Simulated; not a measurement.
## Relaxing Si₃₁S

Theory: DFT PBE, scalar-relativistic, plane waves, PAW. Settings: 420 eV cutoff, 3×3×3 k-mesh, Gaussian smearing of 0.01 eV, no spin polarisation.

What was changed: S on a Si site (Wyckoff letter a), charge +0, atoms relaxed at the host's cell.

In a supercell of 32 atoms the defect feels its periodic images.

Spin polarisation was left out.

Command:

```bash
dft run input.yaml --threads 4 --pin off --max-ram 8192MiB --backend cpu --events-out ev --progress --plain --runs-dir out
```

Input:

```yaml
crystal:
  lattice:
    - [5.4700937624, -5.4700937624, 5.4700937624]
    - [-5.4700937624, 5.4700937624, 5.4700937624]
    - [-5.4700937624, -5.4700937624, -5.4700937624]
  atoms:
    - { symbol: S, position: [0.2397621096, -0.0109425774, -0.0068602544] }
    - { symbol: Si, position: [0.5, 0.0, 0.75] }
    - { symbol: Si, position: [0.75, 0.0, 0.5] }
    - { symbol: Si, position: [0.0, 0.25, 0.0] }
    - { symbol: Si, position: [0.25, 0.25, 0.75] }
    - { symbol: Si, position: [0.0, 0.0, 0.25] }
    - { symbol: Si, position: [0.75, 0.5, 0.0] }
    - { symbol: Si, position: [0.5, 0.25, 0.5] }
    - { symbol: Si, position: [0.75, 0.25, 0.25] }
    - { symbol: Si, position: [0.0, 0.5, 0.75] }
    - { symbol: Si, position: [0.5, 0.75, 0.0] }
    - { symbol: Si, position: [0.25, 0.5, 0.5] }
    - { symbol: Si, position: [0.75, 0.75, 0.75] }
    - { symbol: Si, position: [0.5, 0.5, 0.25] }
    - { symbol: Si, position: [0.0, 0.75, 0.5] }
    - { symbol: Si, position: [0.25, 0.75, 0.25] }
    - { symbol: Si, position: [0.2489113963, -0.0122521842, 0.2419742779] }
    - { symbol: Si, position: [0.4982924603, 0.0127987963, 0.0145972079] }
    - { symbol: Si, position: [0.75, 0.0, 0.75] }
    - { symbol: Si, position: [0.0, 0.25, 0.25] }
    - { symbol: Si, position: [0.2505794126, 0.2552522687, 0.0012132883] }
    - { symbol: Si, position: [0.0, 0.0, 0.5] }
    - { symbol: Si, position: [0.75, 0.5, 0.25] }
    - { symbol: Si, position: [0.5, 0.25, 0.75] }
    - { symbol: Si, position: [0.75, 0.25, 0.5] }
    - { symbol: Si, position: [0.0, 0.5, 0.0] }
    - { symbol: Si, position: [0.5, 0.75, 0.25] }
    - { symbol: Si, position: [0.25, 0.5, 0.75] }
    - { symbol: Si, position: [0.75, 0.75, 0.0] }
    - { symbol: Si, position: [0.5, 0.5, 0.5] }
    - { symbol: Si, position: [0.0022513664, 0.7532350606, 0.7607046208] }
    - { symbol: Si, position: [0.25, 0.75, 0.5] }
  host:
    lattice:
      - [0.0, 2.7350468812, 2.7350468812]
      - [2.7350468812, 0.0, 2.7350468812]
      - [2.7350468812, 2.7350468812, 0.0]
    atoms:
      - { symbol: Si, position: [0.75, 0.75, 0.75] }
      - { symbol: Si, position: [0.5, 0.5, 0.5] }
basis:
  ecutwfc: 420
  xc_grid: 2
kpoints:
  mp_grid: { grid: [3, 3, 3], shift: [0.0, 0.0, 0.0] }
hamiltonian:
  xc: pbe
scf:
  occupations: { method: gaussian, width: 0.01 }
output:
  forces: true
  stress: false
  eigenvalues: true
  charged_corrections:
    defect_position: [0.25, 0.0, 0.0]
    epsilon: [[12.9823, 0.0, 0.0], [0.0, 12.9823, 0.0], [0.0, 0.0, 12.9823]]
  write_density: true
  write_potential: true
  elf: true
  volumetric_format: npy
relax:
  adjacent_minimum: "off"
  f_tol: 0.025
  max_steps: 45
```

F is the free energy.

Steps:

```csv
step,F − F(1) (eV),largest force component (eV/Å)
1,0.0000,2.030
2,-0.4717,0.583
3,-0.5722,0.060
4,-0.5743,0.003
```

Relaxed structure:

```xyz
32
Lattice="5.4701 -5.4701 5.4701 -5.4701 5.4701 5.4701 -5.4701 -5.4701 -5.4701" Properties=species:S:1:pos:R:3 pbc="T T T"
S     1.3640   -1.3684    1.3633
Si   -1.3683   -6.8195   -1.3689
Si    1.3636   -6.8376    1.3638
Si   -1.3729    1.3692    1.3451
Si   -4.0871   -4.1007   -1.3690
Si   -1.3735   -1.3497   -1.3746
Si    1.3636   -1.3679    6.8342
Si   -1.3735   -4.1054    1.3820
Si    1.3458   -4.1057    4.1013
Si   -6.8386   -1.3867   -1.3743
Si   -1.3686    1.3648    6.8146
Si   -4.1063   -1.3678    1.3638
Si   -4.1239   -4.1008    4.0961
Si   -1.3731   -1.3866    4.1008
Si   -6.8391    1.3694    1.3819
Si   -4.0869    1.3640    4.0953
Si   -0.0627   -2.7958   -0.0645
Si    2.7911   -2.7949    2.7906
Si   -0.0086   -8.1998   -0.0096
Si   -2.7441    0.0046   -0.0093
Si   -0.0624    0.0590    2.7906
Si   -2.7335   -2.7294   -2.7339
Si   -0.0090   -2.7412    5.4722
Si   -2.7331   -5.4653    0.0023
Si   -0.0092   -5.4761    2.7369
Si   -2.7327    2.7290    2.7245
Si   -2.7329   -0.0069    5.4605
Si   -5.4672   -2.7410   -0.0098
Si   -0.0092    0.0057    8.1953
Si   -2.7445   -2.7407    2.7364
Si   -8.1496    0.0577   -0.0628
Si   -5.4678    0.0052    2.7364
```

The run converged. Time: 3.6 min on 4 threads of Intel(R) Xeon(R) Processor @ 2.10GHz (Emerald Rapids), with other jobs on the host, peak memory 1.9 GiB.